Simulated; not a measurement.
# ZrH2: one crystal by all-electron and frozen-core methods

Aim: solve ZrH2 at one geometry with LAPW, all electrons, PAW with frozen cores and all-electron PAW on datasets made for the crystal, and see where they agree.

The COD entry's cell or inner coordinates are ideal or old and differ from later refinements, so a difference from it is no clean test against experiment.

Method: DFT PBE, scalar-relativistic.

### 1 The system as given

It takes space group I4/mmm (No. 139, tetragonal). The conventional cell has a = 3.520 Å, b = 3.520 Å, c = 4.449 Å, α = 90.00°, β = 90.00°, γ = 90.00°. Around Zr (site symmetry 4/mmm) lie 8 H at 2.08 Å. H (site symmetry -4m2) has 4 Zr at 2.08 Å as nearest neighbours.

Structure file:

```xyz
3
Lattice="-1.7600 1.7600 2.2245 1.7600 -1.7600 2.2245 1.7600 1.7600 -2.2245" Properties=species:S:1:pos:R:3 pbc="T T T"
Zr    0.0000    0.0000    0.0000
H     0.0000    1.7600    1.1122
H     1.7600    0.0000    1.1122
```

The cell is a deposited one (Crystallography Open Database entry 2310940); the temperature and pressure of the measurement aren't taken into account, and nothing was relaxed.

Atoms are numbered in the order of the input: Zr1, H2, H3.

### 2 LAPW, all electrons

File input.yaml:

```yaml
crystal:
  lattice:
    - [-1.76, 1.76, 2.2245]
    - [1.76, -1.76, 2.2245]
    - [1.76, 1.76, -2.2245]
  atoms:
    - { symbol: Zr, position: [0.0, 0.0, 0.0] }
    - { symbol: H, position: [0.75, 0.25, 0.5] }
    - { symbol: H, position: [0.25, 0.75, 0.5] }
kpoints:
  mp_grid: { grid: [12, 12, 12] }
  band_path:
    path:
      - [0.0, 0.0, 0.0]
      - [0.0, 0.0, 0.5]
      - [0.25, 0.25, 0.25]
      - [0.0, 0.5, 0.0]
      - [0.0, 0.0, 0.0]
      - [0.5, 0.5, -0.5]
      - [0.4064950208, 0.5935049792, -0.4064950208]
      - [-0.4064950208, 0.4064950208, 0.4064950208]
      - [0.0, 0.0, 0.0]
    npoints: 8
scf:
  occupations: { method: fermi_dirac, width: 0.02 }
hamiltonian:
  xc: pbe
  pseudopotentials: { kind: all_electron, lapw: { basis_error: 0.001 } }
output:
  forces: true
  stress: true
  eigenvalues: true
  populations: true
  dos: { projected: true, de: 0.2, e_range: [-14, 8] }
```

What it wrote:

```text
Zr: projections on atomic orbitals take those of the free atom 1s2 2s2 2p6 3s2 3p6 3d10 4s2 4p6 4d2 5s2, of charge +0.00 (hamiltonian.pseudopotentials.projection_atoms)
H: projections on atomic orbitals take those of the free atom 1s1, of charge +0.00 (hamiltonian.pseudopotentials.projection_atoms)
LAPW: plane waves up to 8.069 Å⁻¹, error target 1.0e-3 eV per atom; small_component_spin mean_spin; H in spheres of 0.727 Å, 1 of its electrons in bands, Dirac shells []; Zr in spheres of 1.355 Å, 30 of its electrons in bands, Dirac shells []
Engine: dft
Pseudopotentials: kind: all_electron
Pseudopotential: Zr, LAPW, valence charge 30, Koelling and Harmon's equation, gaussian nucleus
Pseudopotential: H, LAPW, valence charge 1, Koelling and Harmon's equation, gaussian nucleus
Functional definition: PBE
  parameter kappa = 0.804
  parameter beta = 0.06672455060314922
  exchange = pbe_x(kappa = kappa, mu = beta*pi^2/3)
  correlation = pbe_c(beta = beta)
Crystal: 3 atoms, lattice volume = 27.562 Å³
Basis set: ecut = 248.06705386339283 eV, 249 PW (Γ), exchange–correlation at level 2
Bands: 20, of which v1, the nominal top of the filled ones, is band 16 counted from 1 (15 counted from 0)
Symmetry: 16 space group operations
Space group: I4/mmm (ITA 139), of the structure as read, at distance tolerance 3.0e-5 Å
k-points: 163 of 1728
Non-local potential: Zr, projectors of the file, none
Non-local potential: H, projectors of the file, none
Initial density: superposition of atomic densities (chi_scale 0.1, normalization cell, long waves kept (reshape's long-wave potential 0.00 eV rms))
Initial wavefunctions: plane waves of lowest kinetic energy (no species holds an atomic orbital)
Functional: x = pbe(κ = 0.804, μ = 0.2195149727645171), c = pbe(β = 0.06672455060314922)
iter 1 solved again at ethr=3.39e-3 eV; its pass at ethr=1.00e-1 eV (dr2=1.09e0 eV) is discarded
SCF iter   1: F=—  HF=-97961.233134 eV  |F-HF|=—  |Δ(HF+E_count)|=         —  Δρ=6.34e-2  dr2=1.09e0  ethr=3.39e-3  ⟨swp⟩=2.0  Hψ=21081  notcnv=0
preconditioner: auto → Kerker (q_TF=auto, 2.797 Å⁻¹)  [metal: Δε(μ)=0.013 eV  Ē_g=8.500 eV  σ=0.020 eV  W_gap=0.16  n_scr=12 (ndim 8)  ℏωp=17.3 eV  f_vac=0.000  D(μ)=0.82/eV (n_scr^D=8)]
SCF iter   2: F=—  HF=-97960.701269 eV  |F-HF|=—  |Δ(HF+E_count)|=   5.32e-1  Δρ=3.42e-2  dr2=3.42e-1  ethr=3.39e-3  ⟨swp⟩=3.0  Hψ=9544  notcnv=0
SCF iter   3: F=—  HF=-97960.579483 eV  |F-HF|=—  |Δ(HF+E_count)|=   1.22e-1  Δρ=1.27e-2  dr2=5.41e-2  ethr=1.07e-3  ⟨swp⟩=3.0  Hψ=10397  notcnv=0
iter 4 solved again at ethr=1.16e-5 eV; its pass at ethr=1.69e-4 eV (dr2=3.70e-3 eV) is discarded
SCF iter   4: F=—  HF=-97960.581152 eV  |F-HF|=—  |Δ(HF+E_count)|=         —  Δρ=3.28e-3  dr2=3.70e-3  ethr=1.16e-5  ⟨swp⟩=2.0  Hψ=16734  notcnv=0  defer=1
the basis was enlarged: its passes take 249.4 KiB over the memory plan, 1 of 1 planned eigensolver slots
SCF iter   5: F=—  HF=-97960.581167 eV  |F-HF|=—  |Δ(HF+E_count)|=   1.53e-5  Δρ=1.00e-3  dr2=2.86e-4  ethr=1.16e-5  ⟨swp⟩=2.0  Hψ=9603  notcnv=0
SCF iter   6: F=—  HF=-97960.581173 eV  |F-HF|=—  |Δ(HF+E_count)|=   5.55e-6  Δρ=4.13e-4  dr2=4.13e-5  ethr=8.92e-7  ⟨swp⟩=2.0  Hψ=9465  notcnv=0
SCF iter   7: F=—  HF=-97960.581186 eV  |F-HF|=—  |Δ(HF+E_count)|=   1.31e-5  Δρ=5.21e-5  dr2=8.32e-7  ethr=1.29e-7  ⟨swp⟩=2.5  Hψ=9542  notcnv=0
SCF iter   8: F=—  HF=-97960.581186 eV  |F-HF|=—  |Δ(HF+E_count)|=   1.18e-8  Δρ=2.03e-5  dr2=1.55e-7  ethr=2.60e-9  ⟨swp⟩=3.0  Hψ=9888  notcnv=0
SCF iter   9: F=-97960.581186 eV  HF=-97960.581186 eV  |F-HF|=1.02e-10  |Δ(HF+E_count)|=   4.60e-8  Δρ=3.80e-6  dr2=5.36e-9  ethr=4.84e-10  ⟨swp⟩=2.0  Hψ=9465  notcnv=0
SCF 1 converged in 9 iterations: F = -97960.581186 eV  dr2 = 5.36e-9
NSCF: frozen V_eff on 65 k-points
SCF converged after 9 iterations
Free energy (F): -97960.581186 eV
Harris-Foulkes:  -97960.581186 eV  (|F-HF|=1.02e-10)
Internal energy: -97960.580151 eV  (E = F + TS)
E sigma→0 (E₀):  -97960.580669 eV
Entropy (-TS):   -0.001035 eV (-0.345 meV/atom)
Fermi energy:    14.411791 eV
--- Per-component energies (eV) ---
  E_band       = -4190.590608
  E_kinetic    = 101181.595919
  E_xc         = -3131.725350
  E_electrostatic = -196010.450721  (all electrons and nuclei)
  E_smearing   = -0.001035  (= −TS)
  E_closure    = 0.000000  (closes the sum)
  E_atoms      = -97944.788034  (free atoms, spherical and without spin; not in F)
  Σ components = -97960.581186   (vs F -97960.581186, Δ=0.00e0)
  Basis errors (estimates in eV, not in F): energy 4.4e-4 per atom: plane waves 4.0e-4 (2.5e-4 summed), levels above the bands 2.4e-123, relativity 1.9e-8, radial functions 3.9e-5, core shells 7.0e-12; eigenvalues (radial functions only) 7.3e-6; not estimated: angular momenta, meshes, grids; target (lapw.basis_error) 1.0e-3; muffin-tin radii H 0.727 Å, Zr 1.355 Å
--- Forces (eV/Å), atoms counted from 1 ---
  atom   1  Zr     0.00000000     0.00000000     0.00000000
  atom   2  H      0.00000000     0.00000000     0.00000000
  atom   3  H      0.00000000    -0.00000000     0.00000000
  max |Σ_I F_I| component: 8.67e-19 eV/Å
--- Stress (GPa, compression-positive) ---
        0.725532      -0.000000       0.000000
       -0.000000       0.725532       0.000000
        0.000000       0.000000      -0.424370
  P = ⅓ Tr σ = 0.3422 GPa (3.422 kbar)
--- Band table (eV; the first three rows and the last of 163) ---
  k-point 0: bands = ["-384.7711", "-297.6586", "-297.6482", "-297.6482", "-154.8129", "-154.8128", "-154.8101", "-154.8101", "-154.7932", "-34.8463", "-12.6038", "-12.6038", "-12.5668", "4.7178", "13.1294", "13.9485", "13.9485", "14.6659", "15.9999", "17.1104"]
  k-point 1: bands = ["-384.7711", "-297.6586", "-297.6482", "-297.6482", "-154.8129", "-154.8128", "-154.8101", "-154.8101", "-154.7932", "-34.8398", "-12.6527", "-12.6124", "-12.5834", "4.9363", "11.8947", "14.1323", "14.7723", "15.4201", "15.7791", "17.0079"]
  k-point 2: bands = ["-384.7711", "-297.6586", "-297.6482", "-297.6482", "-154.8129", "-154.8128", "-154.8101", "-154.8101", "-154.7932", "-34.8220", "-12.7830", "-12.6357", "-12.6284", "5.5615", "10.5878", "14.6749", "14.9341", "15.0955", "17.0763", "17.4168"]
  k-point 162: bands = ["-384.7711", "-297.6586", "-297.6482", "-297.6482", "-154.8129", "-154.8128", "-154.8101", "-154.8101", "-154.7932", "-34.7203", "-13.2060", "-12.8999", "-12.8999", "7.2756", "10.5931", "11.1163", "18.2013", "18.3137", "18.3137", "20.4372"]
--- Löwdin populations: 3 sites ---
  site symbol       q [e]
     0     Zr     39.6039
     1      H      1.1700
     2      H      1.1700
  spilling = 0.001335 (of n_electrons = 42.000000)
```

Run time: 19 s. Hardware: 1 thread, shared host.

In short: pressure 0.34 GPa; no gap.

Levels at the path's labelled points, in eV from the Fermi level:

```csv
point,band 13,band 14,band 15,band 16,band 17,band 18,band 19
Γ,-26.98,-9.69,-1.28,-0.46,-0.46,0.25,1.59
X,-27.14,-6.22,-5.01,-3.40,3.34,3.62,4.34
P,-27.24,-5.67,-5.67,-2.06,1.67,3.36,5.49
N,-27.03,-7.46,-4.52,-0.71,0.45,3.26,3.98
Γ,-26.98,-9.69,-1.28,-0.46,-0.46,0.25,1.59
M,-27.31,-7.14,-3.82,-3.30,3.79,3.90,3.90
S,-27.28,-6.88,-4.23,-2.84,2.46,3.41,4.53
S0,-27.28,-6.88,-4.23,-2.84,2.46,3.41,4.53
Γ,-26.98,-9.69,-1.28,-0.46,-0.46,0.25,1.59
```

States per cell in windows of 1 eV (zero at the Fermi level; grid of 0.20 eV, so sharp peaks spill over the borders):

```csv
from,to,total,Zr 4d,H 1s
-10,-9,0.04,0.00,0.02
-9,-8,0.18,0.01,0.08
-8,-7,0.52,0.11,0.26
-7,-6,1.03,0.38,0.52
-6,-5,1.29,0.49,0.73
-5,-4,0.83,0.28,0.51
-4,-3,0.10,0.05,0.05
-3,-2,0.40,0.36,0.02
-2,-1,0.76,0.70,0.02
-1,0,0.78,0.75,0.01
0,1,0.95,0.92,0.01
1,2,1.36,1.26,0.03
2,3,1.24,1.14,0.04
3,4,1.65,1.48,0.07
4,5,1.05,0.70,0.17
```

### 3 PAW with frozen cores

input.yaml, as its differences from that of step 2:

```diff
@@ -27,3 +27,3 @@
   xc: pbe
-  pseudopotentials: { kind: all_electron, lapw: { basis_error: 0.001 } }
+  pseudopotentials: { kind: paw }
 output:
@@ -32,3 +32,5 @@
   eigenvalues: true
+  efg: { contact_densities: true }
   populations: true
+  bader: true
   dos: { projected: true, de: 0.2, e_range: [-14, 8] }
```

What it wrote (excerpt; [...] marks lines left out):

```text
Zr: output.efg is read without spin–orbit coupling, which moves field gradients at and beside such atoms by some per cent and up to a factor of two; PAW files take it under magnetization.noncollinear and magnetization.spin_orbit
[...]
Pseudopotentials: kind: paw
Pseudopotential: Zr, paw, valence charge 12, recommended cutoff 420 eV (normal)
Pseudopotential: H, paw, valence charge 1, recommended cutoff 420 eV (normal)
[... 1 set-up line as earlier in the session ...]
[...]
Crystal: 3 atoms, lattice volume = 27.562 Å³
Basis set: ecut = 420 eV, 535 PW (Γ), exchange–correlation on 48×48×48 points (8 copies of the dense FFT grid, shifted against one another)
Bands: 11, of which v1, the nominal top of the filled ones, is band 7 counted from 1 (6 counted from 0)
[... 2 set-up lines as earlier in the session ...]
k-points: 163 of 1728
[...]
            electrostatic potential = -5926.389517 V   contact ρ = 490510.471769 e/Å³
  atom   2  H  V_zz =    -0.019686   η = 0.0000   by run symmetry: allowed
            electrostatic potential = -47.742149 V   contact ρ = 2.967976 e/Å³
  atom   3  H  V_zz =    -0.019686   η = 0.0000   by run symmetry: allowed
            electrostatic potential = -47.742149 V   contact ρ = 2.967976 e/Å³
--- Band table (eV; the first three rows and the last of 163) ---
  k-point 0: bands = ["-36.3354", "-14.0922", "-14.0922", "-14.0552", "3.2284", "11.6417", "12.4594", "12.4594", "13.1769", "14.5098", "15.6205"]
[...]
--- Löwdin populations: 3 sites ---
  site symbol       q [e]
     0     Zr     11.6170
     1      H      1.1613
     2      H      1.1613
  spilling = 0.004310 (of n_electrons = 14.000000)
--- Bader charges: 3 sites ---
  site symbol  charge [e]  shift [e]
     0     Zr      1.4946     0.0010
     1      H     -0.7473     0.0005
     2      H     -0.7473     0.0005
  estimated error of the sums over rays = 2.1e-4 e
```

Wall time 19 s (1 thread, shared host).

Result: pressure 0.32 GPa; no gap; Vzz Zr1 -0.73 (η = 0.00), H2 -0.02 (η = 0.00) (10²¹ V/m²).

| atom | Bader charge (e) | basin volume (Å³) |
| --- | --- | --- |
| Zr1 | +1.49 | 14.71 |
| H2 | -0.75 | 6.43 |

### 4 All-electron PAW on datasets made for the crystal

input.yaml, as its differences from that of step 3:

```diff
@@ -27,3 +27,3 @@
   xc: pbe
-  pseudopotentials: { kind: paw }
+  pseudopotentials: { kind: all_electron, datasets: crystal }
 output:
@@ -33,4 +33 @@
   efg: { contact_densities: true }
-  populations: true
-  bader: true
-  dos: { projected: true, de: 0.2, e_range: [-14, 8] }
```

What it wrote (excerpt; [...] marks lines left out):

```text
[...]
band count auto-derived: 13 (N_el = 14.0; filled up to band 7; 11 by the electrons, moments and atoms)
Zr: output.efg is read without spin–orbit coupling, which moves field gradients at and beside such atoms by some per cent and up to a factor of two; PAW files take it under magnetization.noncollinear and magnetization.spin_orbit
[...]
[... 1 set-up line as earlier in the session ...]
Pseudopotential: Zr, paw, valence charge 12, recommended cutoff 280 eV (normal), Koelling and Harmon's equation, gaussian nucleus
Pseudopotential: H, paw, valence charge 1, recommended cutoff 280 eV (normal), Koelling and Harmon's equation, gaussian nucleus
[... 1 set-up line as earlier in the session ...]
[...]
Crystal: 3 atoms, lattice volume = 27.562 Å³
Basis set: ecut = 280 eV, 307 PW (Γ), exchange–correlation on 40×40×40 points (8 copies of the dense FFT grid, shifted against one another)
[...]
  atom   3  H      0.00000000    -0.00000000     0.00000000
[...]
--- Stress (GPa, compression-positive) ---
        0.728131       0.000000       0.000000
        0.000000       0.728131       0.000000
        0.000000       0.000000      -0.422720
  P = ⅓ Tr σ = 0.3445 GPa (3.445 kbar)
--- PAW observables at the nuclei: V_zz in 10²¹ V/m², potentials from the cell's mean, atoms counted from 1 ---
  atom   1  Zr V_zz =    -0.722939   η = 0.0000   by run symmetry: allowed
            electrostatic potential = -5926.381601 V   contact ρ = 490577.302170 e/Å³
  atom   2  H  V_zz =    -0.015183   η = 0.0000   by run symmetry: allowed
            electrostatic potential = -47.767061 V   contact ρ = 2.969171 e/Å³
  atom   3  H  V_zz =    -0.015183   η = 0.0000   by run symmetry: allowed
            electrostatic potential = -47.767061 V   contact ρ = 2.969171 e/Å³
--- Band table (eV; the first three rows and the last of 163) ---
  k-point 0: bands = ["-34.8464", "-12.6039", "-12.6039", "-12.5667", "4.7178", "13.1292", "13.9484", "13.9484", "14.6657", "15.9997", "17.1103"]
[...]
```

Run time: 14 s. Hardware: 1 thread, shared host.

Result: pressure 0.34 GPa; no gap; Vzz Zr1 -0.72 (η = 0.00), H2 -0.02 (η = 0.00) (10²¹ V/m²).

| atom | contact density (e/Å³) |
| --- | --- |
| Zr1 | 490577.3 |
| H2 | 2.969171 |

### 5 Comparison

| method | pressure (GPa) | Vzz Zr1 (10²¹ V/m²) | Vzz H2 (10²¹ V/m²) | SCF cycles, all passes |
| --- | --- | --- | --- | --- |
| LAPW | 0.34 | – | – | 9 |
| PAW | 0.32 | -0.73 | -0.02 | 6 |
| crystal datasets | 0.34 | -0.72 | -0.02 | 7 |

### 6 What came out

| quantity | value |
| --- | --- |
| pressure | LAPW 0.34, PAW 0.32, crystal datasets 0.34 GPa |
| gap (LAPW) | none |
| Bader charges (PAW) | Zr1 +1.49, H2 -0.75 e |

What this shows: The pressure is within half a GPa of zero, so the volume is close to equilibrium at this level. There is no gap at this level; the crystal is a metal here. Zr 4d carries the largest share, 99 %, of the projected states within 0.3 eV of the Fermi level. The projection holds only the free atom's occupied shells (Zr 5s, Zr 4p, Zr 4d, H 1s in this range). The field gradient at Zr1, the largest by crystal datasets, is -0.73 by PAW and -0.72 by crystal datasets (10²¹ V/m²), within 5 %. Spin–orbit coupling is left out, which moves gradients at and beside heavy atoms by some per cent and at worst by a factor of two. In pressure, PAW differs from LAPW by -0.03 GPa.
